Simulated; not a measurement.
Bands of AcClO

```
CELL_PARAMETERS angstrom
4.25000 0.00000 0.00000
0.00000 4.25000 0.00000
0.00000 0.00000 7.08000
ATOMIC_POSITIONS crystal
Ac 0.00000 0.50000 0.18000
Ac 0.50000 0.00000 0.82000
Cl 0.00000 0.50000 0.64000
Cl 0.50000 0.00000 0.36000
O 0.00000 0.00000 0.00000
O 0.50000 0.50000 0.00000
```

Atom numbers follow the list: Ac1, Ac2, Cl3, Cl4, O5, O6.

The cell is COD entry 2310014, as deposited and not checked against the literature; nothing was relaxed. It is an old determination, and later ones may differ.

Spin–orbit coupling is left out, though it moves levels of the heavy atoms by tenths of an eV or more.

All numbers below come from DFT, PBE, all-electron LAPW, scalar-relativistic.

Numerical set-up: a Γ-centred 6×6×4 k mesh, Fermi–Dirac smearing of 0.01 eV, basis error target 1 meV/atom, no spin polarisation.

Points in fractions of the reciprocal vectors of this cell: Γ (0, 0, 0), X (0, 0.5, 0), M (0.5, 0.5, 0), Z (0, 0, 0.5), R (0, 0.5, 0.5), A (0.5, 0.5, 0.5). The path joins them by straight lines in the order Γ–X–M–Γ–Z–R–A–Z–X; legs that retrace an earlier one aren't tabulated. Energies are in eV from the top of the valence band.

Question: Is there a gap, and where are the band edges?

Answer: 4.23 eV, indirect from the line A (0.5, 0.5, 0.5)–Z (0, 0, 0.5) to Γ (the direct gap is only 0.04 eV larger).

Question: List the levels between -14 and 7.5 eV at the symmetry points.

Answer: 
Γ: -13.60, -12.20 (×2), -11.70, -11.67 (×2), -10.59, -2.77, -2.55, -2.36 (×2), -1.76, -1.67 (×2), -1.18 (×2), -0.50, -0.04 (×2), 4.23, 4.91, 5.72, 6.03, 6.21, 7.12, 7.21, 7.42
X: -13.91 (×2), -11.87 (×2), -11.70 (×2), -10.95 (×2), -2.93 (×2), -2.16 (×2), -1.73 (×2), -1.12 (×2), -1.05 (×2), -0.44 (×2), 5.57 (×2), 6.03 (×2), 7.06 (×2), 7.25 (×2)
M: -13.72 (×2), -12.12 (×2), -12.09 (×2), -10.50 (×2), -2.83 (×2), -2.24 (×2), -1.59 (×2), -1.34 (×2), -0.61 (×2), -0.19 (×2), 6.09 (×2), 6.66 (×2)
Z: -13.56, -12.18 (×2), -11.68 (×2), -11.38, -10.82, -3.38, -2.40 (×2), -1.85, -1.78, -1.56 (×2), -1.18 (×2), -0.98, -0.10 (×2), 5.03, 5.16, 5.88, 6.17, 6.35, 6.80, 7.17, 7.36 (×2)
R: -13.84 (×2), -11.86 (×2), -11.86 (×2), -10.81 (×2), -3.02 (×2), -2.27 (×2), -2.14 (×2), -0.88 (×2), -0.70 (×2), -0.47 (×2), 5.63 (×2), 6.73 (×2), 6.96 (×2)
A: -13.78 (×2), -12.12 (×2), -12.00 (×2), -10.46 (×2), -3.00 (×2), -2.87 (×2), -1.56 (×2), -0.61 (×2), -0.57 (×2), -0.21 (×2), 6.57 (×2), 6.76 (×2), 7.35 (×2)

Cost: the run behind this (6 atoms in its input) needed 2.1 min of wall time on 2 threads (processor not recorded). The program was a development build.
